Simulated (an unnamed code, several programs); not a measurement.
A 7-atom cell of K2PtBr4 (P4/mmm) from a materials database, relaxed with PBE in the unnamed code (plane waves, PAW): the symmetry is P4/mmm (No. 123, tetragonal); conventional cell a = 7.505 Å, c = 4.477 Å, 36.02 Å³ an atom. K has 8 Br at 3.48 Å; Pt has 4 Br at 2.47 Å; Br has 1 Pt at 2.47 Å and 4 K at 3.48 Å. The cell was then scaled with its shape and fractional coordinates held, which makes it stiffer than a relaxed compression. Calculated for a static, non-magnetic cell.

| V (Å³/atom) | E (meV/atom) |
| --- | --- |
| 33.862 | 12.29 |
| 34.942 | 2.85 |
| 36.023 | 0.00 |
| 38.185 | 9.86 |

Problem. Pass a cubic E = c₀ + c₁u + c₂u² + c₃u³, with u = V − 35.753 Å³, through these points.

Solution. c₀ = 0.15, c₁ = -1.221, c₂ = 2.484, c₃ = -0.1401 (meV and Å³).

Problem. Where is the minimum, and what bulk modulus follows?

Solution. dE/du = 0 at u = +0.251, so V₀ = 36.00 Å³. B = V₀ d²E/dV² = 36.00 × (2c₂ + 6c₃u) = 36.00 × 4.757 = 171 meV/Å³, and 1 meV/Å³ is 0.16022 GPa: 27 GPa. A third-order Birch-Murnaghan fit to all five points gives 36.01 Å³ and 27 GPa.

Problem. Predict the energy and the pressure at the withheld volume, 37.104 Å³.

Solution. With u = +1.351: E ≈ 2.69 meV and P = −dE/dV ≈ -0.76 GPa. The run gives 2.64 meV and, from its stress, -0.75 GPa.

Cost: 5 of the runs behind this (PBE single point; inputs of 7 atoms) took 4.9 to 6.2 s of wall time each (median 5.6 s), on 2 threads of Arm Neoverse V2. Launch command: `dft run input.yaml --threads 2 --pin off --max-ram 3686MiB --backend cpu --events-out ev --progress --plain --runs-dir out`. The hosts were shared, and the unnamed code was a development build.
